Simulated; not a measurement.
**A run on InSb that went wrong**

Intended: InSb, PBE, plane waves and PAW. The input:

```yaml
crystal:
  lattice:
    - [5.92042, 0.0, 0.0]
    - [0.0, 5.938004, 0.0]
    - [0.0, 0.0, 3.222499]
  atoms:
    - { symbol: In, position: [0.0, 0.0, 0.008805] }
    - { symbol: In, position: [0.5, 0.5, 0.991195] }
    - { symbol: Sb, position: [0.0, 0.5, 0.276997] }
    - { symbol: Sb, position: [0.5, 0.0, 0.723003] }
basis:
  ecutwfc: 420
kpoints:
  mp_grid: { grid: [8, 8, 14] }
hamiltonian:
  xc: pbe96
scf:
  occupations: { method: gaussian, width: 0.1 }
output:
  forces: true
  stress: true
  eigenvalues: true
```

Command:

```bash
dft run input.yaml --threads 1 --pin off --max-ram 2560MiB --backend cpu --events-out ev --progress --plain --runs-dir out
```

The program printed:

```text
Error: YAML parse error: error: line 16 column 7: hamiltonian.xc: unknown variant `pbe96`, expected one of `lda`, `lda-pw`, `pw92`, `pbe`, `pbesol`, `rpbe`, `revpbe`, `blyp`, `pbe0`, `revpbe0`, `b3lyp`, `b3lyp5`, `hse06`, `wpbeh`, `hiss`, `lc_wpbe`, `cam_b3lyp`, `hf`, `r2scan`, `r2scanh`, `r2scan0`, `r2scan50`
  --> <input>:16:7
   |
14 |   mp_grid: { grid: [8, 8, 14] }
15 | hamiltonian:
16 |   xc: pbe96
   |       ^ hamiltonian.xc: unknown variant `pbe96`, expected one of `lda`, `lda-pw`, `pw92`, `pbe`, `pbesol`, `rpbe`, `revpbe`, `blyp`, `pbe0`, `revpbe0`, `b3lyp`, `b3lyp5`, `hse06`, `wpbeh`, `hiss`, `lc_wpbe`, `cam_b3lyp`, `hf`, `r2scan`, `r2scanh`, `r2scan0`, `r2scan50`
17 | scf:
18 |   occupations: { method: gaussian, width: 0.1 }
   |
```

Problem. What is the cause?
A. No empty bands beside a smearing
B. Spin-orbit coupling without non-collinear spin
C. A functional's name that the program doesn't know
D. A Hubbard U on a species that isn't in the cell
E. One k-point for a metal

Solution. C. The name isn't in the program's list. The cure is a listed name.

Fix:

```diff
 hamiltonian:
-  xc: pbe96
+  xc: pbe
```

The mended run converges, with a pressure of 0.04 GPa, a largest force of 0.060 eV/Å, no gap.

The mended run took 46 s on 1 thread of Intel(R) Xeon(R) Processor @ 2.70GHz, on a shared host, peak memory 0.76 GiB.

This form isn't the usual stable structure of the compound.